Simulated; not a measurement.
**ZrSiO₄: energy from the work of forces and stress**

```yaml
crystal:
  lattice:
    - [-3.30350, 3.30350, 2.99100]
    - [3.30350, -3.30350, 2.99100]
    - [3.30350, 3.30350, -2.99100]
  atoms:
    - { symbol: Zr, position: [0.75000, 0.25000, 0.50000] }
    - { symbol: Zr, position: [0.00000, 0.00000, 0.00000] }
    - { symbol: Si, position: [0.25000, 0.75000, 0.50000] }
    - { symbol: Si, position: [0.50000, 0.50000, 0.00000] }
    - { symbol: O, position: [0.13640, 0.32030, 0.81610] }
    - { symbol: O, position: [0.07030, 0.75420, 0.68390] }
    - { symbol: O, position: [0.50420, 0.32030, 0.18390] }
    - { symbol: O, position: [0.07030, 0.38640, 0.31610] }
    - { symbol: O, position: [0.61360, 0.92970, 0.68390] }
    - { symbol: O, position: [0.67970, 0.86360, 0.18390] }
    - { symbol: O, position: [0.24580, 0.92970, 0.31610] }
    - { symbol: O, position: [0.67970, 0.49580, 0.81610] }
```

The calculation used an electronic-structure code, DFT PBE, scalar-relativistic, plane waves, PAW.

Plane waves to 420 eV, a k mesh through Γ of 6×6×6 on the computed 12-atom cell and Gaussian smearing (0.02 eV); no spin polarisation.

At the start the stress (GPa, compression positive, xx yy zz yz xz xy) is 6.55 6.55 6.93 0.00 0.00 0.00 and the forces (eV/Å) are Zr1 (0.00, 0.00, 0.00); Zr2 (0.00, 0.00, 0.00); Si3 (0.00, 0.00, 0.00); Si4 (0.00, 0.00, 0.00); O5 (0.00, -0.28, -0.17); O6 (0.28, 0.00, -0.17); O7 (0.00, 0.28, -0.17); O8 (-0.28, 0.00, -0.17); O9 (0.00, 0.28, 0.17); O10 (0.28, 0.00, 0.17); O11 (0.00, -0.28, 0.17); O12 (-0.28, 0.00, 0.17). Each variant moves atoms by u and then strains the cell by ε, so an atom ends at (r + u)(1 + ε); shears are tensor components, each standing twice in ε. The starting volume is 130.56 Å³.

Variant 1: strain (xx yy zz yz xz xy, %) 2.49 3.04 3.45 -0.20 0.07 0.10, moves (Å) Zr1 (0.020, 0.015, -0.003); Zr2 (0.004, 0.044, 0.060); Si3 (0.007, -0.040, -0.016); Si4 (-0.012, 0.013, 0.050); O5 (-0.004, 0.019, -0.048); O6 (-0.009, 0.015, 0.067); O7 (-0.004, 0.006, -0.077); O8 (-0.032, 0.002, 0.038); O9 (-0.028, 0.030, -0.089); O10 (0.016, -0.030, 0.035); O11 (0.011, -0.039, -0.025); O12 (0.031, -0.035, 0.008). There the stress is -6.42 -13.71 -13.60 0.51 -2.69 0.13 GPa and the forces (eV/Å) are Zr1 (-0.49, 0.18, -0.26); Zr2 (0.18, -0.97, -0.51); Si3 (-1.29, 1.04, 1.41); Si4 (1.50, -0.30, -2.18); O5 (0.04, 0.69, 1.20); O6 (0.70, -0.23, -1.58); O7 (0.02, -0.83, 1.94); O8 (0.81, -0.29, -0.31); O9 (0.14, -1.04, 0.81); O10 (-0.46, 0.38, -0.83); O11 (-0.03, 0.95, -0.10); O12 (-1.11, 0.42, 0.41).

Variant 2: strain (xx yy zz yz xz xy, %) 2.90 6.27 5.53 -0.31 0.57 -0.98, moves (Å) Zr1 (0.045, -0.056, 0.015); Zr2 (-0.031, -0.061, 0.016); Si3 (0.014, -0.005, 0.018); Si4 (-0.017, 0.024, 0.029); O5 (-0.022, 0.041, -0.033); O6 (-0.011, -0.022, 0.025); O7 (-0.053, -0.029, 0.040); O8 (0.029, -0.019, -0.045); O9 (0.033, 0.077, -0.052); O10 (-0.003, 0.035, -0.009); O11 (0.030, 0.040, 0.037); O12 (-0.013, -0.026, -0.043). There the stress is -11.49 -21.36 -23.10 -0.85 -2.52 0.98 GPa and the forces (eV/Å) are Zr1 (-0.98, 0.22, 0.14); Zr2 (0.74, -0.06, 0.40); Si3 (-0.88, 0.51, 0.38); Si4 (1.13, -0.84, -1.72); O5 (0.23, 0.59, 0.63); O6 (0.37, 0.03, -0.57); O7 (0.32, 0.18, -0.20); O8 (0.57, 0.04, 0.92); O9 (-0.20, -1.65, -0.54); O10 (-0.40, -0.05, -0.14); O11 (-0.30, 0.91, -0.43); O12 (-0.61, 0.12, 1.13).

Variant 3: strain (xx yy zz yz xz xy, %) 2.22 2.22 8.22 0.00 0.00 0.00, moves (Å) O5 (-0.077, -0.120, 0.049); O6 (-0.049, -0.032, 0.061); O7 (0.077, 0.120, 0.049); O8 (0.049, 0.032, 0.061); O9 (0.032, -0.049, -0.061); O10 (0.120, -0.077, -0.049); O11 (-0.032, 0.049, -0.061); O12 (-0.120, 0.077, -0.049). There the stress is -12.79 -12.79 -20.76 0.00 0.00 0.00 GPa and the forces (eV/Å) are Zr1 (0.00, 0.00, 0.00); Zr2 (0.00, 0.00, 0.00); Si3 (0.00, 0.00, 0.00); Si4 (0.00, 0.00, 0.00); O5 (0.33, 3.29, 0.85); O6 (2.63, 0.15, -1.13); O7 (-0.33, -3.29, 0.85); O8 (-2.63, -0.15, -1.13); O9 (-0.15, 2.63, 1.13); O10 (-3.29, 0.33, -0.85); O11 (0.15, -2.63, 1.13); O12 (3.29, -0.33, -0.85).

Variant 4: strain (xx yy zz yz xz xy, %) 1.11 2.64 1.16 0.00 0.40 0.00, moves (Å) Zr1 (-0.009, 0.060, -0.014); Zr2 (0.009, 0.060, 0.014); Si3 (-0.041, -0.012, 0.018); Si4 (0.041, -0.012, -0.018); O5 (-0.029, -0.075, 0.023); O6 (-0.099, 0.022, 0.019); O7 (-0.069, 0.055, 0.053); O8 (0.120, -0.050, -0.094); O9 (0.069, 0.055, -0.053); O10 (-0.120, -0.050, 0.094); O11 (0.029, -0.075, -0.023); O12 (0.099, 0.022, -0.019). There the stress is 7.10 -8.25 -0.63 0.00 -2.02 0.00 GPa and the forces (eV/Å) are Zr1 (0.83, -0.95, 0.37); Zr2 (-0.83, -0.95, -0.37); Si3 (0.86, 0.26, 0.94); Si4 (-0.86, 0.26, -0.94); O5 (0.48, 2.27, 0.11); O6 (3.57, -0.12, -1.54); O7 (1.01, -1.74, -0.52); O8 (-3.55, 0.28, 0.64); O9 (-1.01, -1.74, 0.52); O10 (3.55, 0.28, -0.64); O11 (-0.48, 2.27, -0.11); O12 (-3.57, -0.12, 1.54).

**Question.** Estimate each change of free energy from forces and stresses by the trapezoid rule along the path (r + tu)(1 + tε), t from 0 to 1, and compare with the computed change.

**Answer.** The derivative of the energy along the path is −F·u(1 + tε) for the atoms and −V σ(1 + tε)⁻¹ : ε for the cell, with F, σ and V taken at t (σ positive in compression; 1 eV/Å³ = 160.2 GPa). Averaging t = 0 and t = 1 gives, in meV per atom:
| variant | work on atoms | work on cell | sum | computed |
| --- | --- | --- | --- | --- |
| 1 | 36.9 | 17.4 | 54.3 | 61.0 |
| 2 | 17.7 | 77.4 | 95.1 | 113.6 |
| 3 | 99.1 | 52.7 | 151.7 | 180.2 |
| 4 | 116.2 | -5.5 | 110.7 | 112.3 |

The rule is exact for a quadratic energy surface and overshoots a term ct³ by c/2, so the difference between the last two columns measures the net anharmonic part along the path (terms of opposite sign can cancel, and the finite basis adds a little): 1 to 16 % here. The largest difference belongs to a path far outside the harmonic range.

Cost: 5 timed runs behind this (PBE single point; inputs of 12 atoms) took 2.7 to 71 s of wall time each (median 32 s), on 2 threads of AMD EPYC 9B45 (Zen 5) or Arm Neoverse V1. Launch command of the longest: `dft run input.yaml --threads 2 --pin off --max-ram 3584MiB --backend cpu --events-out ev --progress --plain --runs-dir out`. The hosts were shared, so the times are rough. The program was a development build.
